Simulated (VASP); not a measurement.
An input for VASP 6.6.1 (HoHg):

Contents of run.py:

```python
from ase.calculators.vasp import Vasp
from ase.eos import EquationOfState
from ase.io import Trajectory
from ase.io import read
from ase.units import GPa

atoms = read('HoHg.xyz')
atoms.set_initial_magnetic_moments([[0.0, 0.0, 0.0], [4.0, 0.0, 0.0]])
calc = Vasp(
    directory='calc',
    xc='pbe',
    pp='PBE',
    setups='recommended',
    prec='High',
    encut=700,
    ediff=1e-06,
    ismear=-1,
    sigma=0.1,
    lreal=False,
    lasph=True,
    nelm=150,
    algo='Fast',
    isif=2,
    lwave=False,
    lcharg=False,
    lorbit=11,
    lsorbit=True,
    gga_compat=False,
    lorbmom=True,
    lmaxmix=6,
    ivdw=202,
    kpts=[2, 2, 2],
    gamma=True,
)
atoms.calc = calc
cell = atoms.cell.copy()
volumes, energies = [], []
traj = Trajectory('eos.traj', 'w')
for x in [0.94, 0.96, 0.98, 1.0, 1.02, 1.04, 1.06]:
    atoms.set_cell(cell * x ** (1 / 3), scale_atoms=True)
    volumes.append(atoms.get_volume())
    energies.append(atoms.get_potential_energy())
    traj.write(atoms)
    print(f'{x:5.2f} {volumes[-1]:12.5f} {energies[-1]:14.6f}')

v0, e0, B = EquationOfState(volumes, energies, eos='vinet').fit()
print(f'V0 = {v0:.4f} A^3, E0 = {e0:.6f} eV, B = {B / GPa:.2f} GPa')
```

File HoHg.xyz:

```xyz
2
Lattice="3.6460000000 0.0000000000 0.0000000000 0.0000000000 3.6460000000 0.0000000000 0.0000000000 0.0000000000 3.6460000000" Properties=species:S:1:pos:R:3 pbc="T T T"
Hg    -0.1231582340     -0.0931334240      0.0990618200
Ho     1.7583053760      1.7941455560      1.6821951260
```

Potentials or basis: VASP PAW PBE potentials, release 64 (Hg, Ho_3), 4f in core.

Run with:

```sh
$ python run.py
```

Q: How does this run end?

A: The run stopped without a result. It printed:

Output:

```text
Traceback (most recent call last):
  ...
ase.calculators.calculator.CalculationFailed: vasp in <dir> returned an error: 1 stderr is in vasp.out
```

OUTCAR:

```text
ENCUT = 700.000000
   EDIFF = 1.00e-06
   GGA = PE
   PREC = High
   ISIF = 2
   ISMEAR = -1
   LORBIT = 11
   NELM = 150
   IVDW = 202
   LASPH = .TRUE.
   LSORBIT = .TRUE.
   LREAL = .FALSE.
   ISPIN = 2
```

Among its messages:

```text
Error: missing parameters C6 for the following elements: Ho. Use flag VDW_C6 or VDW_C6au to define C6 for each atomic type in POSCAR! ---->  I REFUSE TO CONTINUE WITH THIS SICK JOB ... BYE!!! <----
```

The VASP run behind this (2 atoms in its input) lasted 2.1 s of wall time on one MPI rank of AMD EPYC 9R45 (Zen 5). The host was shared with other jobs, which can slow a run.
